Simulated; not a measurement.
The calculation used an electronic-structure code, DFT PBE, scalar-relativistic, plane waves, PAW. Settings: cutoff 420 eV, Γ-centred meshes spaced at most about 0.3 Å⁻¹ (2π included), Gaussian smearing. No spin polarisation.

Temperature and zero-point effects are left out.

Question: Which of these relaxed structures of SrO is the lowest in energy?
A.

```cif
data_structure
_symmetry_space_group_name_H-M 'P4/mmm'
_symmetry_Int_Tables_number 123
_cell_length_a 3.4836
_cell_length_b 3.4836
_cell_length_c 5.9498
_cell_angle_alpha 90.000
_cell_angle_beta 90.000
_cell_angle_gamma 90.000
_cell_volume 72.20
loop_
_atom_site_label
_atom_site_type_symbol
_atom_site_symmetry_multiplicity
_atom_site_Wyckoff_symbol
_atom_site_fract_x
_atom_site_fract_y
_atom_site_fract_z
_atom_site_occupancy
Sr1 Sr 1 b 0.00000 0.00000 0.50000 1
O1 O 1 d 0.50000 0.50000 0.50000 1
```

B.

```cif
data_structure
_symmetry_space_group_name_H-M 'Cccm'
_symmetry_Int_Tables_number 66
_cell_length_a 3.7746
_cell_length_b 6.3451
_cell_length_c 6.5261
_cell_angle_alpha 90.000
_cell_angle_beta 90.000
_cell_angle_gamma 90.000
_cell_volume 156.30
loop_
_atom_site_label
_atom_site_type_symbol
_atom_site_symmetry_multiplicity
_atom_site_Wyckoff_symbol
_atom_site_fract_x
_atom_site_fract_y
_atom_site_fract_z
_atom_site_occupancy
Sr1 Sr 4 e 0.25000 0.25000 0.00000 1
O1 O 4 b 0.50000 0.00000 0.75000 1
```

Answer: B. The other, A, lies 135 meV/atom higher. Forms: B Cccm; A P4/mmm. Counting O atoms around Sr (those within 1.25 times the shortest such distance or 1.15 times the sum of covalent radii): B has Sr 4; A has Sr 4. Both come from invented guesses. The lowest form computed isn't among them: it has the rock salt type, space group Fm-3m (No. 225), 17.5 Å³/atom, is reached from a cell as deposited in COD and lies 0.31 eV/atom below the best shown.

No dispersion correction is applied, so the spacing and binding between layers, chains or molecules are poorly described (P4/mmm), and this can change margins and order among such cells. Cells relaxed within their symmetry can be saddle points. Some structure types and database cells were kept out of the candidates from the start, so a known form may be missing.
